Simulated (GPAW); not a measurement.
Crystal: Ca.

```
CELL_PARAMETERS angstrom
-2.24000 2.24000 2.24000
2.24000 -2.24000 2.24000
2.24000 2.24000 -2.24000
ATOMIC_POSITIONS crystal
Ca 0.00000 0.00000 0.00000
```

This isn't the form of Ca at room conditions, which is fcc.

- Program: GPAW 26.7.0
- Task: relaxation of cell and atoms
- Functional: BLYP
- Potentials or basis: PAW data sets generated in the run's folder for this functional
- Cutoff: 600 eV
- Basis: pw
- k mesh: 8 × 8 × 8
- Occupations: fermi-dirac, width 0.05 eV
- Spin: no spin polarisation

At the start: pressure -0.8 GPa; volume 44.96 Å³/atom.

Task: How do energy, volume and symmetry change on relaxing?

Result: Over 3 steps the energy falls by 6.5 meV/atom and the volume is 42.27 Å³/atom (-6.0 %); space group Im-3m (No. 229, to 0.05 Å).

Step by step:
```csv
step,energy change (eV),largest force (eV/Å),pressure (GPa),volume (Å³)
1,0.0000,0.0000,-0.83,44.96
2,-0.0020,0.0000,-0.70,44.51
3,-0.0065,0.0000,0.03,42.27
```

Final structure:
```
Ca
1.0
    -2.19438    2.19438    2.19438
     2.19438   -2.19438    2.19438
     2.19438    2.19438   -2.19438
Ca
1
Direct
  0.00000 0.00000 0.00000
```

Caveat: the real-space grid changes only in steps as the cell moves.

Timing: the BLYP cell relaxation behind this needed 33 s on one thread of Arm Neoverse V1. The host was shared with other jobs.
